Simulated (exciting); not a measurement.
TiRh: single point with PBEsol

Crystal: TiRh.

```
Rh Ti
1.0
     2.98800    0.00000    0.00000
     0.00000    2.98800    0.00000
     0.00000    0.00000    3.35000
Rh Ti
1 1
Direct
  0.00000 0.00000 0.00000
  0.50000 0.50000 0.50000
```

| Property | Result |
| --- | --- |
| Program | exciting sodium |
| Task | single point |
| Functional | PBEsol |
| Potentials or basis | all-electron LAPW+lo, shipped species files, valence relativity iora* |
| rgkmax | 9 |
| k mesh | 9 × 9 × 8 |
| Occupations | fermi-dirac, width 0.05 eV |
| Spin | no spin polarisation |

The band gap on the k mesh is none (metal or under the smearing width). The all electrons inside the program's atomic spheres are Rh 43.23; Ti 19.47 (radii Rh 2.3, Ti 2.0 bohr).

Levels at points of the mesh, in eV from the Fermi level:
```
           k point  band 12  band 13  band 14  band 15  band 16  band 17
(0.00, 0.00, 0.00)    -2.42    -2.42    -1.75     0.33     1.24     2.54
(0.00, 0.00, 0.50)    -2.24    -2.24    -1.35    -1.25    -0.44     0.78
```

Run time: 3.3 min on 1 thread of Arm Neoverse V2, with other jobs on the host, peak memory 0.12 GiB.

Caveat: the log's total energy holds no entropy term; the free energy is that total less TS from the occupations.
